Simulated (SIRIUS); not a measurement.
HfB in SIRIUS: convergence with pw cutoff

Input of the first run (pw cutoff 12 1/bohr); the others differ in this setting and in those tied to it:

File sirius.json:

```json
{
  "control": {
    "processing_unit": "cpu",
    "std_evp_solver_name": "lapack",
    "gen_evp_solver_name": "lapack",
    "verbosity": 2,
    "print_forces": true,
    "ortho_rf": true,
    "use_second_variation": true,
    "rmt_max": 3.0,
    "num_bands_to_print": 24,
    "save_wf": true
  },
  "parameters": {
    "electronic_structure_method": "full_potential_lapwlo",
    "xc_functionals": ["XC_GGA_X_PBE", "XC_GGA_C_PBE"],
    "core_relativity": "dirac",
    "valence_relativity": "iora",
    "num_fv_states": 25,
    "smearing": "fermi_dirac",
    "smearing_width": 0.0018374661,
    "pw_cutoff": 12,
    "gk_cutoff": 3.94,
    "lmax_apw": 11,
    "lmax_rho": 8,
    "lmax_pot": 8,
    "num_mag_dims": 0,
    "auto_rmt": 0,
    "ngridk": [10, 10, 10],
    "shiftk": [0, 0, 0],
    "num_dft_iter": 80,
    "energy_tol": 1e-07,
    "density_tol": 1e-05,
    "use_symmetry": true
  },
  "settings": {"tol_ne": 1e-10},
  "iterative_solver": {"type": "exact"},
  "mixer": {"type": "anderson", "beta": 0.5, "max_history": 8},
  "unit_cell": {
    "lattice_vectors": [[0.0, 4.3652673479, 4.3652673479], [4.3652673479, 0.0, 4.3652673479], [4.3652673479, 4.3652673479, 0.0]],
    "atom_types": ["B", "Hf"],
    "atom_files": {"B": "B.json", "Hf": "Hf.json"},
    "atoms": {"B": [[-0.009645, -0.005392, -0.007183]], "Hf": [[0.496794, 0.511414, 0.508457]]}
  }
}
```

B.json

```json
{
  "name": "boron",
  "symbol": "B",
  "number": 5,
  "mass": 10.811,
  "rmin": 1e-06,
  "rmt": 1.65,
  "nrmt": 800,
  "rinf": 17.81,
  "core": "",
  "valence": [
    {"basis": [{"enu": 0.17, "dme": 0, "n": 0, "auto": 0}, {"enu": 0.17, "dme": 1, "n": 0, "auto": 0}]},
    {"l": 0, "n": 1, "basis": [{"enu": 0.2159, "dme": 0, "n": 0, "auto": 0}]},
    {"l": 1, "n": 2, "basis": [{"enu": 0.27, "dme": 0, "n": 0, "auto": 0}]},
    {"l": 2, "n": 3, "basis": [{"enu": 0.27, "dme": 0, "n": 0, "auto": 0}]},
    {"l": 3, "n": 4, "basis": [{"enu": 0.27, "dme": 0, "n": 0, "auto": 0}]}
  ],
  "lo": [
    {
      "l": 0,
      "basis": [{"enu": 0.2159, "dme": 0, "n": 0, "auto": 0}, {"enu": 0.2159, "dme": 1, "n": 0, "auto": 0}]
    },
    {
      "l": 0,
      "basis": [{"enu": 0.2159, "dme": 1, "n": 0, "auto": 0}, {"enu": 0.2159, "dme": 2, "n": 0, "auto": 0}]
    },
    {
      "l": 0,
      "basis": [{"enu": -6.1564, "dme": 0, "n": 1, "auto": 1}, {"enu": -6.1564, "dme": 1, "n": 1, "auto": 1}]
    },
    {
      "l": 0,
      "basis": [{"enu": 0.2159, "dme": 0, "n": 0, "auto": 0}, {"enu": 4.6236, "dme": 0, "n": 0, "auto": 0}]
    },
    {"l": 1, "basis": [{"enu": 0.27, "dme": 0, "n": 0, "auto": 0}, {"enu": 0.27, "dme": 1, "n": 0, "auto": 0}]},
    {"l": 1, "basis": [{"enu": 0.27, "dme": 1, "n": 0, "auto": 0}, {"enu": 0.27, "dme": 2, "n": 0, "auto": 0}]},
    {"l": 1, "basis": [{"enu": 0.27, "dme": 0, "n": 0, "auto": 0}, {"enu": 5.3389, "dme": 0, "n": 0, "auto": 0}]},
    {"l": 2, "basis": [{"enu": 0.27, "dme": 0, "n": 0, "auto": 0}, {"enu": 0.27, "dme": 1, "n": 0, "auto": 0}]},
    {"l": 2, "basis": [{"enu": 0.27, "dme": 1, "n": 0, "auto": 0}, {"enu": 0.27, "dme": 2, "n": 0, "auto": 0}]},
    {"l": 2, "basis": [{"enu": 0.27, "dme": 0, "n": 0, "auto": 0}, {"enu": 6.0, "dme": 0, "n": 0, "auto": 0}]},
    {"l": 3, "basis": [{"enu": 0.27, "dme": 0, "n": 0, "auto": 0}, {"enu": 0.27, "dme": 1, "n": 0, "auto": 0}]}
  ],
  "free_atom": [... radial grid and density of the free atom, the start of the SCF ...]
}
```

File Hf.json:

```json
{
  "name": "hafnium",
  "symbol": "Hf",
  "number": 72,
  "mass": 178.49,
  "rmin": 1e-06,
  "rmt": 2.5,
  "nrmt": 800,
  "rinf": 17.22,
  "core": "1s2s2p3s3p3d4s4p4d",
  "valence": [
    {"basis": [{"enu": 0.17, "dme": 0, "n": 0, "auto": 0}, {"enu": 0.17, "dme": 1, "n": 0, "auto": 0}]},
    {"l": 0, "n": 1, "basis": [{"enu": 0.27, "dme": 0, "n": 0, "auto": 0}]},
    {"l": 1, "n": 2, "basis": [{"enu": 0.27, "dme": 0, "n": 0, "auto": 0}]},
    {"l": 2, "n": 3, "basis": [{"enu": 0.27, "dme": 0, "n": 0, "auto": 0}]},
    {"l": 3, "n": 4, "basis": [{"enu": 0.27, "dme": 0, "n": 0, "auto": 0}]},
    {"l": 4, "n": 5, "basis": [{"enu": 0.27, "dme": 0, "n": 0, "auto": 0}]}
  ],
  "lo": [
    {"l": 0, "basis": [{"enu": 0.27, "dme": 0, "n": 0, "auto": 0}, {"enu": 0.27, "dme": 1, "n": 0, "auto": 0}]},
    {
      "l": 0,
      "basis": [{"enu": -2.0807, "dme": 0, "n": 5, "auto": 1}, {"enu": -2.0807, "dme": 1, "n": 5, "auto": 1}]
    },
    {
      "l": 0,
      "basis": [{"enu": -2.0807, "dme": 1, "n": 5, "auto": 1}, {"enu": 0.27, "dme": 0, "n": 0, "auto": 0}]
    },
    {"l": 0, "basis": [{"enu": 0.27, "dme": 0, "n": 0, "auto": 0}, {"enu": 2.83, "dme": 0, "n": 0, "auto": 0}]},
    {"l": 1, "basis": [{"enu": 0.27, "dme": 0, "n": 0, "auto": 0}, {"enu": 0.27, "dme": 1, "n": 0, "auto": 0}]},
    {
      "l": 1,
      "basis": [{"enu": -0.933, "dme": 0, "n": 5, "auto": 1}, {"enu": -0.933, "dme": 1, "n": 5, "auto": 1}]
    },
    {"l": 1, "basis": [{"enu": -0.933, "dme": 1, "n": 5, "auto": 1}, {"enu": 0.27, "dme": 0, "n": 0, "auto": 0}]},
    {"l": 1, "basis": [{"enu": 0.27, "dme": 0, "n": 0, "auto": 0}, {"enu": 3.214, "dme": 0, "n": 0, "auto": 0}]},
    {"l": 2, "basis": [{"enu": 0.27, "dme": 0, "n": 0, "auto": 0}, {"enu": 0.27, "dme": 1, "n": 0, "auto": 0}]},
    {"l": 2, "basis": [{"enu": 0.27, "dme": 1, "n": 0, "auto": 0}, {"enu": 0.27, "dme": 2, "n": 0, "auto": 0}]},
    {"l": 2, "basis": [{"enu": 0.27, "dme": 0, "n": 0, "auto": 0}, {"enu": 2.766, "dme": 0, "n": 0, "auto": 0}]},
    {"l": 3, "basis": [{"enu": 0.27, "dme": 0, "n": 0, "auto": 0}, {"enu": 0.27, "dme": 1, "n": 0, "auto": 0}]},
    {
      "l": 3,
      "basis": [{"enu": -0.2573, "dme": 0, "n": 4, "auto": 1}, {"enu": -0.2573, "dme": 1, "n": 4, "auto": 1}]
    },
    {
      "l": 3,
      "basis": [{"enu": -0.2573, "dme": 1, "n": 4, "auto": 1}, {"enu": 0.27, "dme": 0, "n": 0, "auto": 0}]
    },
    {"l": 3, "basis": [{"enu": 0.27, "dme": 0, "n": 0, "auto": 0}, {"enu": 3.982, "dme": 0, "n": 0, "auto": 0}]},
    {"l": 4, "basis": [{"enu": 0.27, "dme": 0, "n": 0, "auto": 0}, {"enu": 0.27, "dme": 1, "n": 0, "auto": 0}]},
    {"l": 4, "basis": [{"enu": 0.27, "dme": 0, "n": 0, "auto": 0}, {"enu": 3.342, "dme": 0, "n": 0, "auto": 0}]}
  ],
  "free_atom": [... radial grid and density of the free atom, the start of the SCF ...]
}
```

File sirius_start.json:

```json
{
  "control": {
    "processing_unit": "cpu",
    "std_evp_solver_name": "lapack",
    "gen_evp_solver_name": "lapack",
    "verbosity": 1,
    "print_forces": false,
    "ortho_rf": true,
    "use_second_variation": true,
    "rmt_max": 3.0,
    "num_bands_to_print": 24,
    "save_wf": false
  },
  "parameters": {
    "electronic_structure_method": "full_potential_lapwlo",
    "xc_functionals": ["XC_LDA_X", "XC_LDA_C_PW"],
    "core_relativity": "dirac",
    "valence_relativity": "iora",
    "num_fv_states": 25,
    "smearing": "fermi_dirac",
    "smearing_width": 0.0055123983,
    "pw_cutoff": 12,
    "gk_cutoff": 3.15,
    "lmax_apw": 11,
    "lmax_rho": 8,
    "lmax_pot": 8,
    "num_mag_dims": 0,
    "auto_rmt": 0,
    "ngridk": [4, 4, 4],
    "shiftk": [0, 0, 0],
    "num_dft_iter": 30,
    "energy_tol": 0.01,
    "density_tol": 0.05,
    "use_symmetry": true
  },
  "settings": {"tol_ne": 1e-10},
  "iterative_solver": {"type": "exact"},
  "mixer": {"type": "anderson", "beta": 0.5, "max_history": 8},
  "unit_cell": {
    "lattice_vectors": [[0.0, 4.3652673479, 4.3652673479], [4.3652673479, 0.0, 4.3652673479], [4.3652673479, 4.3652673479, 0.0]],
    "atom_types": ["B", "Hf"],
    "atom_files": {"B": "B.json", "Hf": "Hf.json"},
    "atoms": {"B": [[-0.009645, -0.005392, -0.007183]], "Hf": [[0.496794, 0.511414, 0.508457]]}
  }
}
```

Potentials or basis: all-electron FP-LAPW, apw+lo standard.

Command:

```console
$ OMP_NUM_THREADS=1 sirius.scf --input=sirius_start.json --output=start.json
$ OMP_NUM_THREADS=1 sirius.scf --input=sirius.json --output=output.json --task=1
```

The cell isn't the ideal one: atoms moved at random.

Hardware: 1 thread of Arm Neoverse V1, on a shared host.

```tsv
pw cutoff	energy less the tightest run, at zero smearing (meV/atom)	SCF cycles	CPU time (s)	peak memory (GiB)
12 1/bohr	-0.06	8	380	1.6
14 1/bohr	-0.01	11	510	1.6
16 1/bohr	0.00	11	510	1.6
19 1/bohr	0.00	11	510	1.7
22 1/bohr	0.00	11	520	1.7
26 1/bohr	0.00	11	520	1.8
30 1/bohr	0.00	11	530	1.9
```

Against the tightest run, the energy stays within 1 meV/atom from 12 1/bohr on. The tightest run that finished is the yardstick and may itself not be fully converged.

The run has no spin-orbit coupling, so splittings on Hf are missing.
